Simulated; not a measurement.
## Relaxing Ti2C

Theory: DFT PBE, scalar-relativistic, plane waves, PAW. Settings: 420 eV cutoff, 18×18×18 k-mesh, Gaussian smearing of 0.10 eV, no spin polarisation.

What was changed: relaxed at 60 GPa.

Other phases may be more stable at this pressure.

Input:

```yaml
crystal:
  lattice:
    - [1.4356704796, 0.8288847379, 4.3937418703]
    - [-1.4356704796, 0.8288847379, 4.3937418703]
    - [0.0, -1.6577694758, 4.3937418703]
  atoms:
    - { symbol: Ti, position: [0.2506054756, 0.2506054756, 0.2506054756] }
    - { symbol: Ti, position: [0.7493945244, 0.7493945244, 0.7493945244] }
    - { symbol: C, position: [0.5, 0.5, 0.5] }
basis:
  ecutwfc: 420
kpoints:
  mp_grid: { grid: [18, 18, 18] }
hamiltonian:
  xc: pbe
scf:
  occupations: { method: gaussian, width: 0.1 }
output:
  forces: true
  stress: true
  eigenvalues: true
relax:
  adjacent_minimum: "off"
  f_tol: 0.008
  max_steps: 50
  cell: { stress_tol: 0.08, p_target: 60.0 }
```

F is the free energy. Steps run on the plane waves of an earlier cell, but the last one, and at times one on the way, on a freshly chosen basis, so a repeated geometry can differ a little in energy. The relaxation lowers the enthalpy F + PV at the target pressure, so F itself can rise.

Steps:

```csv
step,F − F(1) (eV),largest force component (eV/Å),V (Å³/atom),P (GPa)
1,0.0000,1.025,10.457,57.32
2,0.4434,0.300,10.036,66.40
3,0.1955,0.019,10.243,60.11
4,0.1957,0.005,10.242,60.04
5,0.1964,0.005,10.242,60.02
```

Relaxed structure:

```cif
data_structure
_symmetry_space_group_name_H-M 'P 1'
_symmetry_Int_Tables_number 1
_cell_length_a 4.6186
_cell_length_b 4.6186
_cell_length_c 4.6186
_cell_angle_alpha 36.187
_cell_angle_beta 36.187
_cell_angle_gamma 36.187
_cell_volume 30.73
loop_
_atom_site_label
_atom_site_type_symbol
_atom_site_fract_x
_atom_site_fract_y
_atom_site_fract_z
_atom_site_occupancy
Ti1 Ti 0.25351 0.25351 0.25351 1
Ti2 Ti 0.74649 0.74649 0.74649 1
C1 C 0.50000 0.50000 0.50000 1
```

Symmetry: R-3m, No. 166, trigonal system. The conventional cell has a = 2.869 Å, b = 2.869 Å, c = 12.934 Å, α = 90.00°, β = 90.00°, γ = 120.00°. Ti (site symmetry 3m) has 3 C at 2.00 Å as nearest neighbours. Around C (site symmetry -3m) lie 6 Ti at 2.00 Å.

The run converged. The run took about 3 core-minutes.